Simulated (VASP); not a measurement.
Crystal: TaN.

```
CELL_PARAMETERS angstrom
0.00000 2.17900 2.17900
2.17900 0.00000 2.17900
2.17900 2.17900 0.00000
ATOMIC_POSITIONS crystal
Ta 0.50000 0.50000 0.50000
N 0.00000 0.00000 0.00000
```

Base run:

```yaml
Program: VASP 6.6.1
Functional: PBE
Potentials_or_basis: VASP PAW PBE potentials, release 64 (Ta_pv, N)
Cutoff: 520 eV
k_mesh: 7 × 7 × 7
Occupations: gaussian, width 0.05 eV
Spin: collinear spin, random start
Starting_moments: "[0.42, 0.0] μB"
Hubbard_terms: Ta d U = 7 eV
```

Its results: band gap on the k mesh none (metal or under the smearing width); pressure 38.9 GPa; net moment 0.00 μB per cell.

The run is repeated on the same cell with these changes: hubbard terms from Ta d U = 7 eV to none; moments at the start from [0.42, 0.0] to [-0.17, 0.0]. What comes out?

Band gap on the k mesh none (metal or under the smearing width); pressure 15.3 GPa; net moment 0.00 μB per cell.

Caveats: the pressure on the cell as given is tens of GPa (some runs); so large a pressure means that the cell lies far from this level's equilibrium, or that cutoff or potentials fall short (some runs).

Wall times with 2 atoms in the input: PBE+U single point, 13 s; PBE single point, 17 s. They ran on one MPI rank of Intel Xeon Platinum 8375C (Ice Lake). Launch command: `mpirun -np 1 vasp_std > vasp.out`. Each time covers all that its run computed. The hosts were shared, so the times are rough.
